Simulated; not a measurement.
All numbers below come from DFT PBE, scalar-relativistic, plane waves, PAW. All cells share a 420 eV cutoff and Γ-centred k meshes spaced about 0.3 Å⁻¹ or finer (0.25 for metals, 2π included). No spin polarisation.

A is a structure of HgPd on record, a cell as deposited in COD. B is the lowest cell that a search over 22 trial structures found, relaxed at this level.

A.

```cif
data_structure
_symmetry_space_group_name_H-M 'P4/mmm'
_symmetry_Int_Tables_number 123
_cell_length_a 3.0300
_cell_length_b 3.0300
_cell_length_c 3.6920
_cell_angle_alpha 90.000
_cell_angle_beta 90.000
_cell_angle_gamma 90.000
_cell_volume 33.89
loop_
_atom_site_label
_atom_site_type_symbol
_atom_site_symmetry_multiplicity
_atom_site_Wyckoff_symbol
_atom_site_fract_x
_atom_site_fract_y
_atom_site_fract_z
_atom_site_occupancy
Hg1 Hg 1 a 0.00000 0.00000 0.00000 1
Pd1 Pd 1 d 0.50000 0.50000 0.50000 1
```

B.

```cif
data_structure
_symmetry_space_group_name_H-M 'P4/mmm'
_symmetry_Int_Tables_number 123
_cell_length_a 3.0693
_cell_length_b 3.0693
_cell_length_c 3.8195
_cell_angle_alpha 90.000
_cell_angle_beta 90.000
_cell_angle_gamma 90.000
_cell_volume 35.98
loop_
_atom_site_label
_atom_site_type_symbol
_atom_site_symmetry_multiplicity
_atom_site_Wyckoff_symbol
_atom_site_fract_x
_atom_site_fract_y
_atom_site_fract_z
_atom_site_occupancy
Hg1 Hg 1 b 0.00000 0.00000 0.50000 1
Pd1 Pd 1 c 0.50000 0.50000 0.00000 1
```

Question: Relax A in the same way. Is it the structure of B, and which is lower?

Answer: A relaxes into the same structure; its volume changes by 6.2 % to 17.99 Å³/atom. The two are level, and the search found it.

These runs have no spin–orbit coupling, which can matter for Hg. Some candidate types were left out of the draw beforehand, so a known form may be missing.

Cost: of two of the runs behind this (PBE cell relaxation; inputs of 2 atoms), the shorter took 25 s of wall time and the longer 27 s, on one thread of Intel Xeon 6975P-C (Granite Rapids). Launch command: `dft run input.yaml --threads 1 --pin off --max-ram 2560MiB --backend cpu --events-out ev --progress --plain --runs-dir out`. The hosts were shared, and the program was a development build.
